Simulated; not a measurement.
Runs of the program on PtSe2 (Sudovikovite). The structure is trigonal, space group P-3m1 (No. 164). The conventional cell has a = 3.724 Å, b = 3.724 Å, c = 5.062 Å, α = 90.00°, β = 90.00°, γ = 120.00°. Pt (site symmetry -3m) is surrounded by 6 Se at 2.49 Å. Se (site symmetry 3m) has 3 Pt at 2.49 Å as nearest neighbours.

```csv
task,level,cell,k mesh,points for each segment of the path,atoms under strain,gap on the mesh (eV),pressure (GPa),relaxed volume (Å³/atom),largest force (eV/Å)
relaxation of cell and atoms,RPBE,relaxed,8 × 8 × 5,-,-,1.28,0.0,32.83,-
relaxation of cell and atoms,PBEsol+D4,relaxed,8 × 8 × 5,-,-,-,0.0,(a),-
band structure,LDA,as given,8 × 8 × 5,14,-,none,(b),-,0.20
elastic constants,LDA,as given,6 × 6 × 4,-,relaxed,none,-1.5,-,-
relaxation of cell and atoms,LDA,relaxed,8 × 8 × 5,-,-,-,0.0,19.22,0.01
```

Alike in all rows: potentials or basis built-in PAW; no spin polarisation; cutoff (eV) 420; smearing fermi-dirac 0.05 eV.

Question: Estimate the missing entries.

Answer: (a) 19.06; (b) -0.5.

Caveats: the PAW data sets come from PBE, with cores solved anew for the run's functional, which leaves a small shift of forces and pressure; the plane-wave basis is chosen anew once the cell has moved, so the energies of steps on either side of that aren't comparable (some runs); spin-orbit coupling is left out, which moves the levels of the heavy elements (some runs); the volume moved by over 15 % (some runs); odd divisions of the mesh miss points on the zone boundary, where band edges often lie, so the gap on the mesh can be too wide (some runs); this functional lacks dispersion, which binds the layers, so the pressure and a relaxed spacing across them are unreliable, and here the layers came unbound (some runs); the volume moved by +62 % from the deposited cell, more than functionals usually miss (some runs).

A k mesh can miss the band edges, and the runs leave out spin-orbit coupling on Pt, Se.

A gap of «none» marks a metal or a gap under the smearing width.

Runs at the PBE level aren't shown here.

Wall-clock times with 3 atoms in the input: LDA band structure, 4.9 s; LDA cell relaxation, 12 s; PBEsol+D4 cell relaxation, 72 s; LDA elastic-constant run, 2.4 min; RPBE cell relaxation, 3.7 min. They ran on 2 threads of Intel Xeon Platinum 8259CL (Skylake/Cascade Lake) or Intel Xeon at 2.5 GHz (Skylake/Cascade Lake). Launch command: `dft run input.yaml --threads 2 --pin off --max-ram 5632MiB --backend cpu --events-out ev --progress --plain --runs-dir out`. Each time covers all that its run computed. The hosts were shared, and the program was a development build.
